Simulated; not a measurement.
**HfGeS: further runs on the relaxed cell**

An exercise on one series of results from a longer session: the logs are not shown, and one member is left open.

Program: an electronic-structure code. Level of theory: DFT PBE, scalar-relativistic, plane waves, PAW. These are calculated values, not measurements.

1 further run of the same task is left out (set aside as unsound or not needed).

### Starting point

The structure is tetragonal, space group P4/nmm (No. 129). Conventional cell: a = 3.636 Å, b = 3.636 Å, c = 7.993 Å, α = 90.00°, β = 90.00°, γ = 90.00°. Around Hf (site symmetry 4mm) lie 5 S at 2.71 to 2.75 Å and 4 Ge at 2.85 Å. Around Ge (site symmetry -4m2) lie 4 Ge at 2.57 Å and 4 Hf at 2.85 Å. S (site symmetry 4mm) has 5 Hf at 2.71 to 2.75 Å as nearest neighbours.

Coordinates:

```cif
data_structure
_symmetry_space_group_name_H-M 'P4/nmm:1'
_symmetry_Int_Tables_number 129
_cell_length_a 3.6358
_cell_length_b 3.6358
_cell_length_c 7.9932
_cell_angle_alpha 90.000
_cell_angle_beta 90.000
_cell_angle_gamma 90.000
_cell_volume 105.66
loop_
_atom_site_label
_atom_site_type_symbol
_atom_site_symmetry_multiplicity
_atom_site_Wyckoff_symbol
_atom_site_fract_x
_atom_site_fract_y
_atom_site_fract_z
_atom_site_occupancy
Hf1 Hf 2 c 0.00000 0.50000 0.27480 1
Ge1 Ge 2 a 0.00000 0.00000 0.00000 1
S1 S 2 c 0.00000 0.50000 0.61947 1
```

It is the result of an earlier relaxation at this level (volume 17.61 Å³/atom; gap on the mesh: none (metal)).

Set-up of the first run:

The input, input.yaml:

```yaml
crystal:
  lattice:
    - [3.5990561167, 0.0, 0.0]
    - [0.0, 3.5990561167, 0.0]
    - [0.0, 0.0, 7.9124449656]
  atoms:
    - { symbol: Hf, position: [0.0, 0.5, 0.2748041941] }
    - { symbol: Hf, position: [0.5, 0.0, 0.7251958059] }
    - { symbol: Ge, position: [0.0, 0.0, 0.0] }
    - { symbol: Ge, position: [0.5, 0.5, 0.0] }
    - { symbol: S, position: [0.0, 0.5, 0.6194677864] }
    - { symbol: S, position: [0.5, 0.0, 0.3805322136] }
basis:
  ecutwfc: 420
kpoints:
  mp_grid: { grid: [10, 10, 6] }
hamiltonian:
  xc: pbe
scf:
  occupations: { method: gaussian, width: 0.1 }
output:
  forces: true
  stress: true
  eigenvalues: true
relax:
  adjacent_minimum: "off"
  f_tol: 0.01
  max_steps: 30
  cell: { stress_tol: 0.1, fix: [volume] }
```

Steps of the session up to this table: Volume × 0.97; The cell scaled to 1.03 of its volume; Volume × 0.94; Volume × 1.06; Point at V/V0 = 0.91; The cell scaled to 1.10 of its volume; Volume × 0.88.

One of the session's tables, all rows but one given; the rest of the session is left out.

It belongs to the step «Energy against volume». 

| volume (Å³/atom) | energy above the lowest point (meV/atom) | pressure (GPa) |
| --- | --- | --- |
| 15.497 | 122.5 | 20.84 |
| 16.025 | 64.8 | 14.29 |
| 16.554 | ? | ? |
| 17.082 | 6.4 | 4.01 |
| 17.610 | 0.0 | 0.00 |
| 18.139 | 5.8 | -3.41 |
| 18.667 | 22.0 | -6.31 |
| 19.371 | 57.0 | -9.51 |

Estimate the missing values for volume (Å³/atom) = 16.554.

Worked estimate for «energy above the lowest point (meV/atom)». A straight line through the neighbours (16.025, 64.8) and (17.082, 6.4) gives 64.8 + (6.4 − 64.8) × (16.554 − 16.025) / (17.082 − 16.025) = 35.6; a parabola fitted to 4 rows on both sides gives 27.0.

The run gave: energy above the lowest point (meV/atom): 27.2; pressure (GPa): 8.73. In «energy above the lowest point (meV/atom)» the line misses by +8.4 and the parabola by -0.2.

Wall times with 6 atoms in the input, where recorded: PBE cell relaxation, 32 s on 4 threads of Intel Xeon Platinum 8559C (Emerald Rapids); PBE fixed-volume relaxation (7 runs), 69 s to 2.6 min each on one thread (processor not recorded). The times give a sense of scale, and aren't a controlled comparison. Some hosts were shared, and the program was a development build.
